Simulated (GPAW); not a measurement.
# OsRu (P-6m2) in GPAW: convergence with convergence criteria

Aim: find how far convergence criteria must go before the results for OsRu settle, at PBE. This setting moves, with any that are tied to it; all else stays.

Program: GPAW 26.7.0. These are calculated values, not measurements. Logs are shortened: lines on timing, memory, paths and dates and some standing lists are left out, and cuts for length are marked. The log counts tension as positive stress, the text compression.

### Step 1. Starting point

It takes space group P-6m2 (No. 187, hexagonal). The conventional cell has a = 2.727 Å, b = 2.727 Å, c = 4.300 Å, α = 90.00°, β = 90.00°, γ = 120.00°. Around Os (site symmetry -6m2) lie 6 Ru at 2.66 Å and 6 Os at 2.73 Å. Ru (site symmetry -6m2) has 6 Os at 2.66 Å and 6 Ru at 2.73 Å as nearest neighbours.

The cell comes from a database or a generator and needn't be the stable form of this composition.

### Step 2. With convergence criteria density=0.001 energy=0.01 eigenstates=0.0001

Contents of run.py:

```python
from ase.dft.bandgap import bandgap
from ase.io import read, write
from ase.units import GPa
from gpaw import GPAW, PW

atoms = read('POSCAR')

calc = GPAW(mode=PW(600),
            xc='PBE',
            kpts={'size': (8, 8, 5), 'gamma': True},
            occupations={'name': 'fermi-dirac', 'width': 0.05},
            nbands=28,
            convergence={'density': 0.001, 'energy': 0.01, 'eigenstates': 0.0001},
            maxiter=100,
            txt='gpaw.txt')
atoms.calc = calc
energy = atoms.get_potential_energy()
forces = atoms.get_forces()
stress = atoms.get_stress()
calc.write('gs.gpw')
write('result.traj', atoms)
print(f'Energy: {energy:.6f} eV')
print('Forces (eV/A):')
print(forces.round(4))
print('Stress (GPa):', (stress / GPa).round(3))
print('Fermi level:', round(calc.get_fermi_level(), 4), 'eV')
print(f'Gap: {bandgap(calc)[0]:.4f} eV, direct: {bandgap(calc, direct=True)[0]:.4f} eV')
```

Contents of POSCAR:

```
OsRu
1.0
    2.7270104592      0.0000000000      0.0000000000
   -1.3635052296      2.3616603341      0.0000000000
    0.0000000000      0.0000000000      4.3003200600
Os Ru
1 1
Direct
    0.3333333333      0.6666666667      0.5000000000
    0.0000000000      0.0000000000      0.0000000000
```

Potentials or basis: GPAW PAW data sets (gpaw-data 1.2.1), pw.

On the command line:

```console
OMP_NUM_THREADS=1 python run.py
```

It took 12 s on 1 thread of Arm Neoverse V1, shared host; peak memory 0.15 GiB.

What came out:

```
Free energy            : -20.7273 eV
Pressure               : 2.4 GPa
Band gap on the k mesh : none (metal or under the smearing width)
```

### Step 3. With convergence criteria default

run.py: that of step 2 with these lines changed.

```diff
@@ -12,3 +12,2 @@
             nbands=28,
-            convergence={'density': 0.001, 'energy': 0.01, 'eigenstates': 0.0001},
             maxiter=100,
```

POSCAR is that of step 2.

Potentials or basis: GPAW PAW data sets (gpaw-data 1.2.1), pw.

On the command line:

```console
OMP_NUM_THREADS=1 python run.py
```

It took 17 s on 1 thread of Arm Neoverse V1, shared host; peak memory 0.16 GiB.

Results (log left out):

```
Free energy            : -20.7273 eV
Pressure               : 2.6 GPa
Band gap on the k mesh : none (metal or under the smearing width)
```

### Step 4. With convergence criteria density=1e-05 energy=1e-05

run.py: that of step 3 with these lines changed.

```diff
@@ -12,2 +12,3 @@
             nbands=28,
+            convergence={'density': 1e-05, 'energy': 1e-05},
             maxiter=100,
```

POSCAR is that of step 3.

On the command line:

```console
OMP_NUM_THREADS=1 python run.py
```

Run time: 17 s. Hardware: 1 thread of Arm Neoverse V1, shared host; peak memory 0.16 GiB.

Results (log left out):

* Free energy: -20.7273 eV
* Pressure: 2.6 GPa
* Band gap on the k mesh: none (metal or under the smearing width)

### Step 5. With convergence criteria density=1e-05 forces=0.0001

run.py: that of step 4 with these lines changed.

```diff
@@ -12,3 +12,3 @@
             nbands=28,
-            convergence={'density': 1e-05, 'energy': 1e-05},
+            convergence={'density': 1e-05, 'forces': 0.0001},
             maxiter=100,
```

POSCAR is that of step 4.

On the command line:

```console
OMP_NUM_THREADS=1 python run.py
```

Wall time 18 s (1 thread of Arm Neoverse V1, shared host); peak memory 0.16 GiB.

It converged, with:

```
Free energy            : -20.7273 eV
Pressure               : 2.6 GPa
Band gap on the k mesh : none (metal or under the smearing width)
```

### Step 6. With convergence criteria density=1e-06 energy=1e-06 eigenstates=1e-10

run.py: that of step 5 with these lines changed.

```diff
@@ -12,3 +12,3 @@
             nbands=28,
-            convergence={'density': 1e-05, 'forces': 0.0001},
+            convergence={'density': 1e-06, 'energy': 1e-06, 'eigenstates': 1e-10},
             maxiter=100,
```

POSCAR is that of step 5.

Potentials or basis: GPAW PAW data sets (gpaw-data 1.2.1), pw.

On the command line:

```console
OMP_NUM_THREADS=1 python run.py
```

gpaw.txt:

```text
__  _  _
 | _ |_)|_||  |
 |__||  | ||/\| - 26.7.0

Input parameters:
  mode=PW(ecut=600.0),
  convergence={'density': 1e-06, 'energy': 1e-06, 'eigenstates': 1e-10},
  kpts=MonkhorstPack(size=(8, 8, 5), gamma=True),
  maxiter=100,
  nbands=28,
  occupations=Occupations(name='fermi-dirac', width=0.05),
  xc=XC(name='PBE')

Diagonalizing LCAO Hamiltonian
Converting LCAO to pw mode

        Os

       Ru

Atoms  # Å, Bohr magnetons
|   | symbol |         x |        y |        z |    initial magnetic moments |
|---|--------|-----------|----------|----------|-----------------------------|
| 0 |     Os | -0.000000 | 1.574440 | 2.150160 | ( 0.0000,  0.0000,  0.0000) |
| 1 |     Ru |  0.000000 | 0.000000 | 0.000000 | ( 0.0000,  0.0000,  0.0000) |

Unit cell  # Å
| periodic |         x |        y |        z |  lengths |     angles |
|----------|-----------|----------|----------|----------|------------|
|      yes |  2.727010 | 0.000000 | 0.000000 | 2.727010 |  90.000000 |
|      yes | -1.363505 | 2.361660 | 0.000000 | 2.727010 |  90.000000 |
|      yes |  0.000000 | 0.000000 | 4.300320 | 4.300320 | 120.000000 |

Number of symmetries: 12
Symmetry operations  # r_c * U_cc + t_c -> r_c
|    | kind |            matrix            |
|----|------|------------------------------|
|  0 |  σ   |  1, 1, 0,  0,-1, 0,  0, 0, 1 |
|  1 |  C2  |  1, 1, 0,  0,-1, 0,  0, 0,-1 |
|  2 |  E   |  1, 0, 0,  0, 1, 0,  0, 0, 1 |
|  3 |  σ   |  1, 0, 0,  0, 1, 0,  0, 0,-1 |
|  4 |  C3  |  0, 1, 0, -1,-1, 0,  0, 0, 1 |
|  5 |  S3  |  0, 1, 0, -1,-1, 0,  0, 0,-1 |
|  6 |  σ   |  0,-1, 0, -1, 0, 0,  0, 0, 1 |
|  7 |  C2  |  0,-1, 0, -1, 0, 0,  0, 0,-1 |
|  8 |  σ   | -1, 0, 0,  1, 1, 0,  0, 0, 1 |
|  9 |  C2  | -1, 0, 0,  1, 1, 0,  0, 0,-1 |
| 10 |  C3  | -1,-1, 0,  1, 0, 0,  0, 0, 1 |
| 11 |  S3  | -1,-1, 0,  1, 0, 0,  0, 0,-1 |

BZ-sampling:
  Number of BZ points: 320
  Number of IBZ points: 30

  Monkhorst-Pack size: [8, 8, 5]
  Monkhorst-Pack shift: [0.0625, 0.0625, 0.0]

K-points  # in reciprocal-cell coordinates
|     |                                coordinates |     weight |
|-----|--------------------------------------------|------------|
|   0 | (  0.00000000,   0.00000000,   0.00000000) | 0.00312500 |
|   1 | (  0.00000000,   0.00000000,   0.20000000) | 0.00625000 |
|   2 | (  0.00000000,   0.00000000,   0.40000000) | 0.00625000 |
|   3 | (  0.12500000,   0.00000000,   0.00000000) | 0.01875000 |
|   4 | (  0.12500000,   0.00000000,   0.20000000) | 0.03750000 |
|   5 | (  0.12500000,   0.00000000,   0.40000000) | 0.03750000 |
|   6 | (  0.25000000,  -0.12500000,   0.00000000) | 0.01875000 |
|   7 | (  0.25000000,  -0.12500000,   0.20000000) | 0.03750000 |
|   8 | (  0.25000000,  -0.12500000,   0.40000000) | 0.03750000 |
|   9 | (  0.25000000,   0.00000000,   0.00000000) | 0.01875000 |
| ... |                                            |            |
|  29 | (  0.50000000,   0.50000000,   0.40000000) | 0.01875000 |

Plane wave coefficients: 953
Cutoff: 600.0 eV

Spin-components: 1 (collinear spins)
Bands:           28
Projectors:      12
Spin-degeneracy: 2
Datatype:        complex128

Parallelization:
  kpt:    1
  domain: 1
  band:   1

Density:
  Valence electrons: 30.0
  Components: 1
  Grid points: [16 16 25]
  Charge: 0.0  # |e|

Potential:
  Grid points: [16 16 25]

species:
  Os:
    name:    Osmium
    Z:       76.0
    valence: 14
    core:    62
    charge:  0.0  # [|e|]
    compensation charges:
      type: gauss
      rc: 0.39  # [Å]
      lmax: 2
    cutoffs:
      filter: 2.36  # [Å]
      core: 2.55  # [Å]
    projectors
    | kind |    occ | energy [eV] | rcut [Å] |
    |------|--------|-------------|----------|
    |   6s |  2.000 |      -6.125 |    1.349 |
    |   5p |  6.000 |     -50.878 |    1.397 |
    |   6p |  0.000 |      -1.276 |    1.397 |
    |   5d |  6.000 |      -6.274 |    1.244 |
    |    s |        |      21.086 |    1.349 |
    |    d |        |      20.938 |    1.244 |

    Using partial waves for Os as LCAO basis

  Ru:
    name:    Ruthenium
    Z:       44.0
    valence: 16
    core:    28
    charge:  0.0  # [|e|]
    compensation charges:
      type: gauss
      rc: 0.39  # [Å]
      lmax: 2
    cutoffs:
      filter: 2.16  # [Å]
      core: 1.30  # [Å]
    projectors
    | kind |    occ | energy [eV] | rcut [Å] |
    |------|--------|-------------|----------|
    |   4s |  2.000 |     -76.316 |    1.281 |
    |   5s |  1.000 |      -4.236 |    1.281 |
    |   4p |  6.000 |     -46.423 |    1.286 |
    |   5p |  0.000 |      -0.913 |    1.286 |
    |   4d |  7.000 |      -5.203 |    1.254 |
    |    d |        |      22.008 |    1.254 |

    Using partial waves for Ru as LCAO basis

Reference energy: -592169.082021  # eV

eigensolver:
  PPCG
  Converge bands: occupied
  niter=2

density mixing:
  MSR1-Mixer
  Pratt-step length: 0.05
  Maximum mixing coefficient: 0.75
  Old densities: 10
  SVD Regularization: 0.005
  Good broyden scale: 1.0
  Trust region scale: 1.0
  Backstep threshold: 4.0
  History deletion threshold: 6.0
  Fourier metric: weight=20.0, sigma=0.015

occupation numbers:
  Fermi-Dirac:
    width: 0.0500  # eV

poisson solver:
  ecut: 4800.0  # eV

xc functional:
  name: PBE with 2 nearest neighbor stencil

convergence criteria:
- Maximum integral of absolute [dens]ity change: 1e-06 electrons / valence electron
- Maximum [total energy] change in last 3 cyles: 1e-06 eV / valence electron
- Maximum integral of absolute [eigenst]ate change: 1e-10 eV^2 / valence electron
maximum number of iterations: 100

SCF iterations
|iter     | |      energy | eigst |  dens |
|---------|-|-------------|-------|-------|
|iter:   1| |  -22.258781 | +0.17 |       |
|iter:   2| |  -21.631092 | -2.32 | -1.10 |
|iter:   3| |  -20.897429 | -2.34 | -1.18 |
|iter:   4| |  -20.717455 | -2.44 | -1.46 |
|iter:   5| |  -20.720254 | -3.57 | -2.12 |
|iter:   6| |  -20.724654 | -3.15 | -2.33 |
|iter:   7| |  -20.724627 | -5.42 | -3.17 |
|iter:   8| |  -20.724626c| -6.06 | -3.67 |
|iter:   9| |  -20.724627c| -6.69 | -4.39 |
|iter:  10| |  -20.724627c| -7.91 | -4.92 |
|iter:  11| |  -20.724627c| -8.90 | -5.32 |
|iter:  12| |  -20.724627c|-10.41c| -6.27c|

Converged in 12 steps
Energy contributions relative to reference atoms: (reference = -592169.082021)

Energy contributions:
  Kinetic:          -0.298576
  Coulomb:          -4.512019
  Zero:             -0.338286
  External:          0.000000
  Xc:              -15.573025
  Entropy:          -0.005442
  Spinorbit:         0.000000
  ----------------------------
  Free energy:     -20.727348
  Extrapolated:    -20.724627

dipole moment: (-8.510903, -6.116088, -15.063109)  # |e|*Ang

Fermi level: 14.371
Eigenvalues  # (at kpt = [0.000, 0.000, 0.000])
| band index |      eig [eV] | occ [0-2] |
|------------|---------------|-----------|
|          0 |       -58.604 |     2.000 |
|        ... |               |           |
|          8 |         7.820 |     2.000 |
|          9 |        11.734 |     2.000 |
|         10 |        11.734 |     2.000 |
|         11 |        11.973 |     2.000 |
|         12 |        12.498 |     2.000 |
|         13 |        12.498 |     2.000 |
[... 8 lines left out ...]
|         22 |        32.562 |     0.000 |
|         23 |        36.838 |     0.000 |
|        ... |               |           |
|         27 |        38.534 |     0.000 |

No gap
No difference between direct/indirect transitions

Forces  # eV/Ang
|       x |       y |       z |
|---------|---------|---------|
| 0.00000 | 0.00000 | 0.00000 |  # Os   0
| 0.00000 | 0.00000 | 0.00000 |  # Ru   1

Stress tensor  # eV/Ang^3
|         x |         y |         z |
|-----------|-----------|-----------|
| -0.013029 |  0.000000 |  0.000000 |
| -0.000000 | -0.013029 |  0.000000 |
|  0.000000 |  0.000000 | -0.022876 |

# Writing to gs.gpw (mode='')
```

Wall time 19 s (1 thread of Arm Neoverse V1, shared host); peak memory 0.15 GiB.

Results:

```yaml
Free_energy: -20.7273 eV
Pressure: 2.6 GPa
Band_gap_on_the_k_mesh: none (metal or under the smearing width)
```

### Step 7. The series at a glance

```
                        convergence criteria  energy less the tightest run, at zero smearing (meV/atom)  pressure (GPa)  SCF cycles  CPU time (s)  peak memory (GiB)
density=0.001 energy=0.01 eigenstates=0.0001                                                       0.00            2.37           7            12               0.15
                                     default                                                       0.00            2.61          10            17               0.16
                  density=1e-05 energy=1e-05                                                       0.00            2.61          11            17               0.16
                 density=1e-05 forces=0.0001                                                       0.00            2.61          12            18               0.16
density=1e-06 energy=1e-06 eigenstates=1e-10                                                       0.00            2.61          12            19               0.15
```

Against the tightest run, the energy stays within 1 meV/atom from density=0.001 energy=0.01 eigenstates=0.0001 on; the pressure stays within 0.1 GPa from default on. The tightest run that finished is the yardstick and may itself not be fully converged.
